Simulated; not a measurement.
## rocksalt-structured CaS

**What was measured.** A cell as deposited of cubic CaS (space group Fm-3m), temperature not stated, from the Crystallography Open Database (1963), has a = 5.690 Å and 23.03 Å³/atom.

The computed numbers are results of PBE, scalar-relativistic (no spin polarisation) in a plane-wave PAW code at 420 eV, Γ-centred 10×10×10 mesh, 0.05 eV Gaussian smearing; PAW files: the program's generated set soft_2.

```
Ca S
1.0
     0.00000    2.85625    2.85625
     2.85625    0.00000    2.85625
     2.85625    2.85625    0.00000
Ca S
1 1
Direct
  0.50000 0.50000 0.50000
  0.00000 0.00000 0.00000
```

The start was a prototype's sites filled with these elements; the Crystallography Open Database holds the compound in this structure.

The geometry was relaxed with PBE and stays fixed; the gap of the first row includes a band path, the others are on their meshes. A negative pressure means that the level wants a smaller cell.

```
level    k-mesh  gap (eV)  P (GPa)  rough cost (core-min)
  PBE  10×10×10      2.38      0.0                      –
```

Task: And under PBEsol (10×10×10): gap, pressure?

Result: Gap 2.26 eV, pressure -2.4 GPa; cost roughly 2 core-seconds.

Task: And under HSE06 (6×6×6): gap, pressure?

Result: Gap 3.43 eV, pressure -0.4 GPa; cost of the order of 25 core-seconds.

Task: And under PBE with spin–orbit coupling (10×10×10): gap, pressure?

Result: Gap 2.35 eV, pressure 0.0 GPa; cost of the order of 13 core-seconds.

Task: And under LDA (10×10×10): gap, pressure?

Result: Gap 2.17 eV, pressure -4.5 GPa; cost of the order of 1.9 core-seconds.

Task: And under r²SCAN (10×10×10, 500 eV): gap, pressure?

Result: Gap 2.82 eV, pressure -0.5 GPa; cost of the order of 5 core-seconds.

**Why the levels differ.**

To first order a pressure P at this geometry moves the equilibrium volume by ΔV/V ≈ P/B0, with B0 = 57 GPa from PBE's equation of state: r²SCAN −0.53/57.0 = −0.9 %, about 23.1 Å³/atom; PBEsol −2.37/57.0 = −4.2 %, about 22.3 Å³/atom; LDA −4.53/57.0 = −8.0 %, about 21.4 Å³/atom; HSE06 −0.43/57.0 = −0.8 %, about 23.1 Å³/atom (from 23.30). These are estimates, not relaxations, and those over 6 % overshoot where the cell shrinks, since it stiffens.

The database's cell has 23.03 Å³/atom; among these estimates r²SCAN comes closest, with HSE06 about as close.

The pressures rise from LDA over PBEsol to PBE. The gradient terms favour an uneven density and so weaken the binding; PBEsol's are smaller than PBE's, and LDA has none.

HSE06 widens the gap from 2.38 to 3.43 eV (meshes differ): its quarter of short-range exact exchange removes part of the self-interaction that holds occupied states too high in PBE.

**Against experiment.** PBE gives 5.712 Å and 23.30 Å³/atom, +1.2 % in volume (+0.4 % in length) from the database's cell. PBE usually overestimates volumes by a few per cent. The static lattice also lacks zero-point motion and thermal expansion, roughly 0.9 to 2.3 % in volume at 300 K (room temperature assumed) by Grüneisen's rule, γ·3k_BT/(B0·V0) with γ of 1 to 2.5, so its own overestimate is larger than the figure.

Kohn–Sham gaps of semilocal functionals lie under measured ones, often by a third or more.

The hybrid's mesh is coarser. The hybrid's pressure is less tightly converged. Pressures are a third of the stress tensor's trace; costs are rough, on shared cores (Arm Neoverse V1).
